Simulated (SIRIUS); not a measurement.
**SiC (Moissanite 3C) in SIRIUS: convergence with pw cutoff**

Input of the first run (pw cutoff 12 1/bohr); the others differ in this setting and in those tied to it:

File sirius.json:

```json
{
  "control": {
    "processing_unit": "cpu",
    "std_evp_solver_name": "lapack",
    "gen_evp_solver_name": "lapack",
    "verbosity": 2,
    "print_forces": true,
    "ortho_rf": true,
    "use_second_variation": true,
    "rmt_max": 3.0,
    "num_bands_to_print": 15,
    "save_wf": true
  },
  "parameters": {
    "electronic_structure_method": "full_potential_lapwlo",
    "xc_functionals": ["XC_GGA_X_PBE", "XC_GGA_C_PBE"],
    "core_relativity": "dirac",
    "valence_relativity": "iora",
    "num_fv_states": 15,
    "smearing": "fermi_dirac",
    "smearing_width": 0.0018374661,
    "pw_cutoff": 12,
    "gk_cutoff": 4.72,
    "lmax_apw": 11,
    "lmax_rho": 8,
    "lmax_pot": 8,
    "num_mag_dims": 0,
    "auto_rmt": 0,
    "ngridk": [10, 10, 10],
    "shiftk": [0, 0, 0],
    "num_dft_iter": 80,
    "energy_tol": 1e-07,
    "density_tol": 1e-05,
    "use_symmetry": true
  },
  "settings": {"tol_ne": 1e-10},
  "iterative_solver": {"type": "exact"},
  "mixer": {"type": "anderson", "beta": 0.5, "max_history": 8},
  "unit_cell": {
    "lattice_vectors": [[0.0, 4.1177132256, 4.1177132256], [4.1177132256, 0.0, 4.1177132256], [4.1177132256, 4.1177132256, 0.0]],
    "atom_types": ["C", "Si"],
    "atom_files": {"C": "C.json", "Si": "Si.json"},
    "atoms": {"C": [[0.75, 0.75, 0.75]], "Si": [[0.0, 0.0, 0.0]]}
  }
}
```

Contents of C.json:

```json
{
  "name": "carbon",
  "symbol": "C",
  "number": 6,
  "mass": 12.0107,
  "rmin": 1e-06,
  "rmt": 1.44,
  "nrmt": 800,
  "rinf": 14.98,
  "core": "1s",
  "valence": [
    {"basis": [{"enu": 0.11, "dme": 0, "n": 0, "auto": 0}, {"enu": 0.11, "dme": 1, "n": 0, "auto": 0}]},
    {"l": 0, "n": 1, "basis": [{"enu": 0.109, "dme": 0, "n": 0, "auto": 0}]},
    {"l": 1, "n": 2, "basis": [{"enu": 0.21, "dme": 0, "n": 0, "auto": 0}]},
    {"l": 2, "n": 3, "basis": [{"enu": 0.21, "dme": 0, "n": 0, "auto": 0}]},
    {"l": 3, "n": 4, "basis": [{"enu": 0.21, "dme": 0, "n": 0, "auto": 0}]}
  ],
  "lo": [
    {"l": 0, "basis": [{"enu": 0.109, "dme": 0, "n": 0, "auto": 0}, {"enu": 0.109, "dme": 1, "n": 0, "auto": 0}]},
    {"l": 0, "basis": [{"enu": 0.109, "dme": 1, "n": 0, "auto": 0}, {"enu": 0.109, "dme": 2, "n": 0, "auto": 0}]},
    {"l": 0, "basis": [{"enu": 0.109, "dme": 0, "n": 0, "auto": 0}, {"enu": 5.896, "dme": 0, "n": 0, "auto": 0}]},
    {"l": 1, "basis": [{"enu": 0.21, "dme": 0, "n": 0, "auto": 0}, {"enu": 0.21, "dme": 1, "n": 0, "auto": 0}]},
    {"l": 1, "basis": [{"enu": 0.21, "dme": 1, "n": 0, "auto": 0}, {"enu": 0.21, "dme": 2, "n": 0, "auto": 0}]},
    {"l": 1, "basis": [{"enu": 0.21, "dme": 0, "n": 0, "auto": 0}, {"enu": 6.8651, "dme": 0, "n": 0, "auto": 0}]},
    {"l": 2, "basis": [{"enu": 0.21, "dme": 0, "n": 0, "auto": 0}, {"enu": 0.21, "dme": 1, "n": 0, "auto": 0}]},
    {"l": 2, "basis": [{"enu": 0.21, "dme": 1, "n": 0, "auto": 0}, {"enu": 0.21, "dme": 2, "n": 0, "auto": 0}]},
    {"l": 2, "basis": [{"enu": 0.21, "dme": 0, "n": 0, "auto": 0}, {"enu": 7.7331, "dme": 0, "n": 0, "auto": 0}]},
    {"l": 3, "basis": [{"enu": 0.21, "dme": 0, "n": 0, "auto": 0}, {"enu": 0.21, "dme": 1, "n": 0, "auto": 0}]}
  ],
  "free_atom": [... radial grid and density of the free atom, the start of the SCF ...]
}
```

The input Si.json:

```json
{
  "name": "silicon",
  "symbol": "Si",
  "number": 14,
  "mass": 28.0855,
  "rmin": 1e-06,
  "rmt": 2.07,
  "nrmt": 800,
  "rinf": 17.42,
  "core": "1s",
  "valence": [
    {"basis": [{"enu": 0.11, "dme": 0, "n": 0, "auto": 0}, {"enu": 0.11, "dme": 1, "n": 0, "auto": 0}]},
    {"l": 0, "n": 1, "basis": [{"enu": 0.1367, "dme": 0, "n": 0, "auto": 0}]},
    {"l": 1, "n": 2, "basis": [{"enu": 0.21, "dme": 0, "n": 0, "auto": 0}]},
    {"l": 2, "n": 3, "basis": [{"enu": 0.21, "dme": 0, "n": 0, "auto": 0}]},
    {"l": 3, "n": 4, "basis": [{"enu": 0.21, "dme": 0, "n": 0, "auto": 0}]}
  ],
  "lo": [
    {
      "l": 0,
      "basis": [{"enu": 0.1367, "dme": 0, "n": 0, "auto": 0}, {"enu": 0.1367, "dme": 1, "n": 0, "auto": 0}]
    },
    {
      "l": 0,
      "basis": [{"enu": -4.7307, "dme": 0, "n": 2, "auto": 1}, {"enu": -4.7307, "dme": 1, "n": 2, "auto": 1}]
    },
    {
      "l": 0,
      "basis": [{"enu": -4.7307, "dme": 1, "n": 2, "auto": 1}, {"enu": 0.1367, "dme": 0, "n": 0, "auto": 0}]
    },
    {
      "l": 0,
      "basis": [{"enu": 0.1367, "dme": 0, "n": 0, "auto": 0}, {"enu": 3.8708, "dme": 0, "n": 0, "auto": 0}]
    },
    {"l": 1, "basis": [{"enu": 0.21, "dme": 0, "n": 0, "auto": 0}, {"enu": 0.21, "dme": 1, "n": 0, "auto": 0}]},
    {
      "l": 1,
      "basis": [{"enu": -3.1498, "dme": 0, "n": 2, "auto": 1}, {"enu": -3.1498, "dme": 1, "n": 2, "auto": 1}]
    },
    {
      "l": 1,
      "basis": [{"enu": -3.1498, "dme": 1, "n": 2, "auto": 1}, {"enu": 0.21, "dme": 0, "n": 0, "auto": 0}]
    },
    {"l": 1, "basis": [{"enu": 0.21, "dme": 0, "n": 0, "auto": 0}, {"enu": 4.5041, "dme": 0, "n": 0, "auto": 0}]},
    {"l": 2, "basis": [{"enu": 0.21, "dme": 0, "n": 0, "auto": 0}, {"enu": 0.21, "dme": 1, "n": 0, "auto": 0}]},
    {"l": 2, "basis": [{"enu": 0.21, "dme": 1, "n": 0, "auto": 0}, {"enu": 0.21, "dme": 2, "n": 0, "auto": 0}]},
    {"l": 2, "basis": [{"enu": 0.21, "dme": 0, "n": 0, "auto": 0}, {"enu": 3.8507, "dme": 0, "n": 0, "auto": 0}]},
    {"l": 3, "basis": [{"enu": 0.21, "dme": 0, "n": 0, "auto": 0}, {"enu": 0.21, "dme": 1, "n": 0, "auto": 0}]}
  ],
  "free_atom": [... radial grid and density of the free atom, the start of the SCF ...]
}
```

sirius_start.json

```json
{
  "control": {
    "processing_unit": "cpu",
    "std_evp_solver_name": "lapack",
    "gen_evp_solver_name": "lapack",
    "verbosity": 1,
    "print_forces": false,
    "ortho_rf": true,
    "use_second_variation": true,
    "rmt_max": 3.0,
    "num_bands_to_print": 15,
    "save_wf": false
  },
  "parameters": {
    "electronic_structure_method": "full_potential_lapwlo",
    "xc_functionals": ["XC_LDA_X", "XC_LDA_C_PW"],
    "core_relativity": "dirac",
    "valence_relativity": "iora",
    "num_fv_states": 15,
    "smearing": "fermi_dirac",
    "smearing_width": 0.0055123983,
    "pw_cutoff": 12,
    "gk_cutoff": 3.78,
    "lmax_apw": 11,
    "lmax_rho": 8,
    "lmax_pot": 8,
    "num_mag_dims": 0,
    "auto_rmt": 0,
    "ngridk": [4, 4, 4],
    "shiftk": [0, 0, 0],
    "num_dft_iter": 30,
    "energy_tol": 0.01,
    "density_tol": 0.05,
    "use_symmetry": true
  },
  "settings": {"tol_ne": 1e-10},
  "iterative_solver": {"type": "exact"},
  "mixer": {"type": "anderson", "beta": 0.5, "max_history": 8},
  "unit_cell": {
    "lattice_vectors": [[0.0, 4.1177132256, 4.1177132256], [4.1177132256, 0.0, 4.1177132256], [4.1177132256, 4.1177132256, 0.0]],
    "atom_types": ["C", "Si"],
    "atom_files": {"C": "C.json", "Si": "Si.json"},
    "atoms": {"C": [[0.75, 0.75, 0.75]], "Si": [[0.0, 0.0, 0.0]]}
  }
}
```

Potentials or basis: all-electron FP-LAPW, apw+lo standard.

Run with:

```sh
$ OMP_NUM_THREADS=1 sirius.scf --input=sirius_start.json --output=start.json
$ OMP_NUM_THREADS=1 sirius.scf --input=sirius.json --output=output.json --task=1
```

Hardware: 1 thread of Arm Neoverse V2 (shared host).

Question: The values tried are 12 1/bohr, 14 1/bohr, 16 1/bohr, 19 1/bohr, 22 1/bohr, 26 1/bohr, 30 1/bohr, loosest first. From which on does the energy stay within 1 meV/atom of the tightest run that finished?

Answer: From 14 1/bohr on.

| pw cutoff | energy less the tightest run, at zero smearing (meV/atom) | SCF cycles | CPU time (s) | peak memory (GiB) |
| --- | --- | --- | --- | --- |
| 12 1/bohr | -1.59 | 7 | 41 | 0.41 |
| 14 1/bohr | -0.05 | 7 | 41 | 0.41 |
| 16 1/bohr | -0.01 | 7 | 41 | 0.42 |
| 19 1/bohr | 0.00 | 7 | 42 | 0.45 |
| 22 1/bohr | 0.00 | 7 | 43 | 0.47 |
| 26 1/bohr | 0.00 | 7 | 46 | 0.52 |
| 30 1/bohr | 0.00 | 7 | 50 | 0.59 |

The tightest run that finished is the yardstick and may itself not be fully converged.
